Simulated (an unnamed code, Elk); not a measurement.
**CuAu: computed DOS**

```cif
data_structure
_symmetry_space_group_name_H-M 'P4/mmm'
_symmetry_Int_Tables_number 123
_cell_length_a 2.8000
_cell_length_b 2.8000
_cell_length_c 3.6700
_cell_angle_alpha 90.000
_cell_angle_beta 90.000
_cell_angle_gamma 90.000
_cell_volume 28.77
loop_
_atom_site_label
_atom_site_type_symbol
_atom_site_symmetry_multiplicity
_atom_site_Wyckoff_symbol
_atom_site_fract_x
_atom_site_fract_y
_atom_site_fract_z
_atom_site_occupancy
Cu1 Cu 1 d 0.50000 0.50000 0.50000 1
Au1 Au 1 a 0.00000 0.00000 0.00000 1
```

The runs use the primitive cell with vectors (2.800, 0.000, 0.000), (0.000, 2.800, 0.000), (0.000, 0.000, 3.670) Å, to which the k mesh refers.

The cell comes from COD entry 9004223, which wasn't checked; take it as a given geometry.

Spin–orbit coupling is left out, though it moves levels of the heavy atoms by tenths of an eV or more.

Theory: DFT, PBE, all-electron APW+lo, Dirac cores, scalar-relativistic bands (Elk 11.2.3 with local patches).

Sampling and basis: a Γ-centred 10×10×8 k mesh, Fermi–Dirac smearing of 0.0272 eV, R·Kmax = 8 on the mean sphere radius, lmax = 10, no spin polarisation; the unnamed code's LAPW agrees with Elk's plain run of this crystal in finding no gap (where the two part, Elk's levels and gaps are left out).

(1) Where is the centre of the filled Cu d states between -15 eV and the top of the filled states?

(2) Tabulate the density of states.

Answers

(1) -2.47 eV from the Fermi level.

(2) States per eV and cell, averaged over 0.6 eV, from -5.5 to 3.5 eV, with energies (bin centres) from the Fermi level; empty bins are left out. The partial columns, the largest 5 alone, are parts inside the muffin-tin spheres by angular momentum, or the part between the spheres (interstitial), summed over atoms of an element.
```json
{"E (eV)": "-5.3", "total": "3.07", "Cu d": "0.31", "Au d": "2.02", "interstitial": "0.59", "Au p": "0.04", "Au s": "0.05"}
{"E (eV)": "-4.8", "total": "2.83", "Cu d": "0.35", "Au d": "1.84", "interstitial": "0.48", "Au p": "0.05", "Au s": "0.05"}
{"E (eV)": "-4.2", "total": "3.57", "Cu d": "0.60", "Au d": "2.37", "interstitial": "0.46", "Au p": "0.04", "Au s": "0.06"}
{"E (eV)": "-3.6", "total": "2.45", "Cu d": "0.54", "Au d": "1.44", "interstitial": "0.33", "Au p": "0.06", "Au s": "0.04"}
{"E (eV)": "-3.0", "total": "3.31", "Cu d": "2.00", "Au d": "0.71", "interstitial": "0.43", "Au p": "0.09", "Au s": "0.02"}
{"E (eV)": "-2.4", "total": "5.48", "Cu d": "4.30", "Au d": "0.62", "interstitial": "0.43", "Au p": "0.06", "Au s": "0.01"}
{"E (eV)": "-1.9", "total": "6.73", "Cu d": "5.16", "Au d": "1.24", "interstitial": "0.26", "Au p": "0.02", "Au s": "0.01"}
{"E (eV)": "-1.3", "total": "2.12", "Cu d": "1.48", "Au d": "0.44", "interstitial": "0.12", "Au p": "0.03", "Au s": "0.02"}
{"E (eV)": "-0.7", "total": "0.66", "Cu d": "0.31", "Au d": "0.11", "interstitial": "0.13", "Au p": "0.04", "Au s": "0.02"}
{"E (eV)": "-0.1", "total": "0.55", "Cu d": "0.17", "Au d": "0.12", "interstitial": "0.14", "Au p": "0.04", "Au s": "0.03"}
{"E (eV)": "0.5", "total": "0.59", "Cu d": "0.12", "Au d": "0.15", "interstitial": "0.17", "Au p": "0.05", "Au s": "0.04"}
{"E (eV)": "1.0", "total": "0.59", "Cu d": "0.10", "Au d": "0.14", "interstitial": "0.18", "Au p": "0.06", "Au s": "0.04"}
{"E (eV)": "1.6", "total": "0.54", "Cu d": "0.08", "Au d": "0.11", "interstitial": "0.18", "Au p": "0.06", "Au s": "0.04"}
{"E (eV)": "2.2", "total": "0.49", "Cu d": "0.07", "Au d": "0.09", "interstitial": "0.18", "Au p": "0.06", "Au s": "0.03"}
{"E (eV)": "2.8", "total": "0.45", "Cu d": "0.05", "Au d": "0.07", "interstitial": "0.17", "Au p": "0.06", "Au s": "0.03"}
{"E (eV)": "3.3", "total": "0.48", "Cu d": "0.06", "Au d": "0.07", "interstitial": "0.17", "Au p": "0.06", "Au s": "0.05"}
```

Wall times with 2 atoms in the input: unnamed code, 2 min on one thread (processor not recorded). The times give a sense of scale. Some hosts were shared, so the times are rough. The unnamed code was a development build.
